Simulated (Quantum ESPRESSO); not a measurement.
SmSb:

```
Sm Sb
1.0
     0.00000    3.13400    3.13400
     3.13400    0.00000    3.13400
     3.13400    3.13400    0.00000
Sm Sb
1 1
Direct
  0.50000 0.50000 0.50000
  0.00000 0.00000 0.00000
```

* Program: Quantum ESPRESSO 7.5
* Task: single point
* Functional: PBEsol
* Potentials or basis: SSSP 1.3 efficiency PBE
* Cutoff: 748 eV
* Density cutoff: 5987 eV
* k mesh: 7 × 7 × 7
* Occupations: fermi-dirac, width 0.05 eV
* Spin: collinear spin, ferromagnetic start
* Starting moments: [5.0, 0.0] μB

On this cell: pressure 0.7 GPa; largest force zero by symmetry; net moment 5.34 μB per cell; site moments Sm +5.40; Sb -0.11 μB; band gap on the k mesh none (metal or under the smearing width).

The same run follows on a disturbed copy (atoms moved at random, drawn with an rms of 0.05 Å):

```
Sm Sb
1.0
     0.00000    3.13400    3.13400
     3.13400    0.00000    3.13400
     3.13400    3.13400    0.00000
Sm Sb
1 1
Direct
  0.50615 0.49955 0.49836
  0.00551 0.00279 0.00296
```

Problem. What does the disturbed cell give?

Solution. The energy (extrapolated to zero smearing) moves by +1.0 meV/atom; pressure 0.7 GPa; largest force 0.142 eV/Å; net moment 5.34 μB per cell; site moments Sm +5.40; Sb -0.11 μB; band gap on the k mesh none (metal or under the smearing width).

Forces on the atoms (eV/Å):
```
Sm   0.121  0.061  0.040
Sb  -0.121 -0.061 -0.040
```

Caveats: the potentials were made for another functional, which shifts forces and pressure; the magnetic or orbital state may not be the lowest; spin-orbit coupling is left out, which moves the levels of the heavy elements; without U or exact exchange the f levels are misplaced, which can close gaps and shift moments and volumes.

Cost: of two timed runs behind this (PBEsol single point; inputs of 2 atoms), the shorter took 1.7 min of wall time and the longer 29 min, on 2 MPI ranks of Arm Neoverse V2. Launch command of the longer: `OMP_NUM_THREADS=1 mpirun -n 2 pw.x -nk 2 -in pw.in > pw.out`. The hosts were shared with other jobs.
